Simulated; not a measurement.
A 4-atom cell of BiF3 from a published structure, relaxed with r2SCAN+rVV10 in a plane-wave code. Space group Fm-3m (No. 225), cubic; conventional cell a = 5.686 Å, 11.49 Å³ an atom. Around Bi lie 14 F at 2.46–2.84 Å; around F lie 8 F at 2.46 Å and 6 Bi at 2.84 Å; around F lie 4 Bi at 2.46 Å and 4 F at 2.46 Å.

The axes x, y and z are those of this cell:
```
Bi F
1.0
     0.00000    2.84296    2.84296
     2.84296    0.00000    2.84296
     2.84296    2.84296    0.00000
Bi F
1 3
Direct
  0.00000 0.00000 0.00000
  0.50000 0.50000 0.50000
  0.25000 0.25000 0.25000
  0.75000 0.75000 0.75000
```

Unstrained: PBE gives an indirect gap of 4.252 eV, from W to Γ–X (0.60 of the way from Γ); the least direct gap is 4.398 eV at Γ–X (0.60 of the way from Γ). r2SCAN gives an indirect gap of 4.892 eV, from W to Γ–X (0.60 of the way from Γ); the least direct gap is 5.019 eV at Γ–X (0.60 of the way from Γ). The HSE06 gap is indirect, 5.986 eV (W to Γ–X (0.60 of the way from Γ)), below the direct gap of 6.031 eV at Γ–X (0.60 of the way from Γ). Meshes: PBE 8×8×8, r2SCAN 8×8×8, HSE06 6×6×6. Strains are changes of length per length. After each strain the atoms were relaxed again with r2SCAN+rVV10 within the symmetry that the strain leaves, so tilts or polar shifts that break it weren't tested; points keep the names that they have in the unstrained zone. Computed at 0 K without zero-point motion; spin polarisation is off.

Q: Estimate what uniaxial +5.45 % along z, other directions held does to the gap.

A: r2SCAN: the gap goes from 4.892 to 4.438 eV (-0.454 eV); the edges go from W → Γ–X (0.60) to W → Γ–X (0.57). HSE06: the gap goes from 5.986 to 5.551 eV (-0.435 eV); the edges go from W → Γ–X (0.60) to W → Γ–X (0.57).

Q: Apply uniaxial +5.19 % along x, other directions held. How far does the gap move, against the unstrained cell?

A: r2SCAN: the gap goes from 4.892 to 4.457 eV (-0.435 eV); the edges go from W → Γ–X (0.60) to W → Γ–X (0.57). HSE06: the gap goes from 5.986 to 5.569 eV (-0.417 eV); the edges go from W → Γ–X (0.60) to W → Γ–X (0.57).

Spin-orbit coupling is left out; in compounds of Pb, Bi, Tl or Hg it can lower a gap by up to about 1 eV, split its edges or invert the bands.

Where an edge lies off the special points, it is a point of the mesh or the k point where a search put PBE's edge or least direct gap, reused for the other functionals, whose own edges may lie a little apart.

The meshes of the hybrids are coarse, so their gaps aren't converged to the digits shown.

Time and hardware: 10 timed runs behind this (inputs of 4 atoms) took 1.9 s to 1.7 min of wall time each (median 15 s), on 2 to 4 threads of Arm Neoverse N1 (where recorded). For example: PBE band structure, 1.9 s on 2 threads; r2SCAN single point (3 runs), 3.5 to 6 s each on 2 to 4 threads; r2SCAN+rVV10 relaxation, 23 s on 2 threads; HSE06 single point (3 runs), 97 s to 1.7 min each on 2 to 4 threads. Launch command of the longest: `dft run input.yaml --threads 4 --pin off --max-ram 3686MiB --backend cpu --events-out ev --progress --plain --runs-dir out`. This isn't a like-for-like benchmark. Some hosts were shared with other jobs. The program was a development build.
